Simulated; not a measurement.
Mg2Ge:

```
Ge Mg
1.0
     0.00000    3.18900    3.18900
     3.18900    0.00000    3.18900
     3.18900    3.18900    0.00000
Ge Mg
1 2
Cartesian
  0.0000 0.0000 0.0000
  4.7835 4.7835 4.7835
  1.5945 1.5945 1.5945
```

Base run:

| Item | Value |
| --- | --- |
| Program | unnamed code |
| Functional | PBEsol |
| Potentials or basis | all-electron LAPW, scalar-relativistic |
| Cutoff | 178 eV (chosen from the basis error) |
| Basis error allowed | 0.002 eV/atom |
| k mesh | 7 × 7 × 7 |
| Occupations | fermi-dirac, width 0.05 eV |
| Spin | no spin polarisation |

Its results: band gap on the k mesh 0.22 eV, indirect (least direct gap 1.00 eV); pressure -0.4 GPa.

Problem. The run is repeated on the same cell with these changes: functional from PBEsol to LDA. What comes out?

Solution. Band gap on the k mesh 0.27 eV, indirect (least direct gap 0.91 eV); pressure -2.2 GPa.

LDA binds more tightly than PBEsol, so the same cell stands under less pressure.

Caveats: the mesh misses the band edges, which the band path finds closer together.

Wall time of the runs with 3 atoms in the input: PBEsol band structure, 5.9 s; LDA band structure, 6.1 s. They ran on 2 threads of Arm Neoverse V2. Each time covers all that its run computed. The hosts were shared, so the times are rough. The program was a development build.
